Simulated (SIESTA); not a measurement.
TiRh3 under changes of volume

One of the cells (14.237 Å³/atom); the others are scaled copies at fixed shape and fractional positions:

```
Rh Ti
1.0
     3.84731    0.00000    0.00000
     0.00000    3.84731    0.00000
     0.00000    0.00000    3.84731
Rh Ti
3 1
Direct
  0.50000 0.50000 0.00000
  0.50000 0.00000 0.50000
  0.00000 0.50000 0.50000
  0.00000 0.00000 0.00000
```

```yaml
Program: SIESTA 5.4.2
Functional: PBEsol
Potentials_or_basis: PseudoDojo 0.4 standard (PBEsol files)
Basis: DZP (energy shift 0.003 Ry; two zetas on semicore shells)
Grid_cutoff: 800 Ry
Energy_shift: 0.003 Ry
k_mesh: 7 × 7 × 7
Occupations: fermi-dirac, width 0.05 eV
Spin: no spin polarisation
```

| volume (Å³/atom) | energy over the lowest point (meV/atom) | pressure (GPa) |
| --- | --- | --- |
| 13.120 | ? | ? |
| 13.399 | 11.23 | 9.4 |
| 13.678 | 0.00 | 3.6 |
| 14.237 | 5.79 | -6.5 |
| 14.516 | 21.07 | -10.6 |
| 14.795 | 42.69 | -14.2 |

Q: What does the run at 13.120 Å³/atom give?

A: Energy over the lowest point 33.08 meV/atom; pressure 16.2 GPa.

Worked out: A Birch-Murnaghan fit of order 3 (a polynomial in V^(-2/3)) to the other rows has its minimum at 13.86 Å³/atom with B0 = V·E''(V) = 260 GPa and B' = 5.3. It gives 33.80 meV/atom at 13.120 Å³/atom, against the run's 33.08, and -dE/dV = 16.5 GPa, against 16.2.

Energies are extrapolated to zero smearing.

Caveats: the basis of atomic orbitals isn't converged, which shifts pressures, moduli and gaps.

Timing: 6 timed runs behind this (PBEsol single point; inputs of 4 atoms) took 2.5 to 3.2 min of wall time each (median 2.9 min), on one thread of Arm Neoverse V2. Launch command of the longest: `siesta TiRh3.fdf > TiRh3.out 2>&1`. The hosts were shared with other jobs.
